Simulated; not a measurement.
Two inputs for NaYF₄

Cell: a computed structure from the Materials Project (it need not be an observed phase), atoms as given.

Space group P-6 (No. 174); a = 5.9646, c = 6.9758 Å, γ = 120.00°.

```
site  Wyckoff  site symmetry       x       y       z
 Na1       2g            3..  0.0000  0.0000  0.7850
 Na3       1c           -6..  0.3333  0.6667  0.0000
  Y4       2i            3..  0.6667  0.3333  0.2461
  Y6       1d           -6..  0.3333  0.6667  0.5000
  F7       3k            m..  0.9112  0.3017  0.5000
  F8       3j            m..  0.8942  0.2754  0.0000
 F11       6l              1  0.0753  0.6766  0.2627
```

One atom of each set is listed.

Reference run. Level of theory: DFT, PBE, plane waves and PAW, scalar-relativistic, 420 eV cutoff, Γ-centred 4×4×3 k-points, Fermi–Dirac smearing 0.02 eV.

(1) The input is changed as follows: `hamiltonian.xc`: pbe → r2scan; `basis.ecutrho_ratio`: not typed → 9; `scf.mixing.preconditioner`: not typed → resta. What happens to V_zz (10²¹ V/m²) and η?

## Answers

(1) 

```csv
site,V_zz reference,η reference,V_zz changed,η changed
Na1,1.64,0.00,1.69,0.00
Na3,-0.35,0.00,-0.36,0.00
Y4,-0.19,0.00,-0.090,0.00
Y6,-4.86,0.00,-5.07,0.00
F7,-3.13,0.38,-3.07,0.37
F8,-4.36,0.02,-4.26,0.02
F11,3.18,0.54,3.03,0.50
```

The largest change of V_zz is on Y6, from -4.86 to -5.07. In per cent, |V_zz| changes by +3 on Na, +4 on Y, -5 to -2 on F (all sites that start above 0.5). The cutoff that the program takes moves with it, from 420 to 500 eV. SCF iterations: 7 and 8.

On the reference run: Without spin–orbit coupling (the program notes it for Y) the gradients can shift by some per cent, and by up to a factor of two, as the program warns.

Of two timed runs behind this (inputs of 18 atoms), the shorter needed 22 s of wall time and the longer 42 s, on one thread of Intel Xeon Platinum 8488C (Sapphire Rapids). Launch command: `dft run input.yaml --threads 1 --pin off --max-ram 2560MiB --backend cpu --events-out ev --progress --plain --runs-dir out`. The hosts were shared with other jobs. The program was a development build.
